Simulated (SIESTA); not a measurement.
# ZnCdSe2 under changes of volume

One of the cells (25.676 Å³/atom); the others are scaled copies at fixed shape and fractional positions:

```
CELL_PARAMETERS angstrom
4.15045 0.00000 0.00000
0.00000 4.15045 0.00000
0.00000 0.00000 5.96197
ATOMIC_POSITIONS crystal
Cd 0.00000 0.00000 0.00000
Se 0.50000 0.00000 0.27392
Se 0.00000 0.50000 0.72608
Zn 0.50000 0.50000 0.50000
```

The cell comes from a database or a generator and needn't be the stable form of this composition.

| Property | Result |
| --- | --- |
| Program | SIESTA 5.4.2 |
| Functional | PBEsol |
| Potentials or basis | PseudoDojo 0.4 standard (PBEsol files) |
| Basis | DZP (energy shift 0.003 Ry; two zetas on semicore shells) |
| Grid cutoff | 800 Ry |
| Energy shift | 0.003 Ry |
| k mesh | 7 × 7 × 5 |
| Occupations | fermi-dirac, width 0.05 eV |
| Spin | no spin polarisation |

```csv
volume (Å³/atom),energy over the lowest point (meV/atom),pressure (GPa),gap on the mesh (eV),largest force (eV/Å)
24.135,?,?,?,?
24.649,2.83,1.6,1.02,0.119
25.162,0.00,0.2,0.95,0.117
25.676,1.21,-0.9,0.87,0.131
26.189,5.84,-1.9,0.80,0.145
26.703,13.60,-2.9,0.74,0.146
27.216,24.23,-3.7,0.67,0.140
```

Problem. What does the run at 24.135 Å³/atom give?

Solution. Energy over the lowest point 10.23 meV/atom; pressure 3.1 GPa; gap on the mesh 1.11 eV; largest force 0.115 eV/Å.

Worked out: A Birch-Murnaghan fit of order 3 (a polynomial in V^(-2/3)) to the other rows has its minimum at 25.26 Å³/atom with B0 = V·E''(V) = 59 GPa and B' = 4.5 at fixed shape and positions, which overstates the stiffness. It gives 10.01 meV/atom at 24.135 Å³/atom, against the run's 10.23, and -dE/dV = 3.0 GPa, against 3.1. A straight line through the other rows of the gap, of slope -3.53 eV per unit of ln V (its deformation potential), extrapolates to 1.09 eV, against the run's 1.11.

Energies are extrapolated to zero smearing.

Caveats: short orbitals over semicore shells can move pressures by several GPa; the valence orbitals were made in a potential fitted to the semicore shell under them, which widens gaps by tenths of an eV or more; an odd mesh through Γ misses points on the zone boundary, where band edges often lie; the basis of atomic orbitals isn't converged, which shifts pressures, moduli and gaps. Spin-orbit coupling on Cd, Se is left out.

Cost: 7 timed runs behind this (PBEsol single point; inputs of 4 atoms) took 54 to 62 s of wall time each (median 57 s), on one thread of Intel Xeon 6975P-C (Granite Rapids). Launch command of the longest: `siesta ZnCdSe2.fdf > ZnCdSe2.out 2>&1`. The hosts were shared with other jobs, which can slow a run.
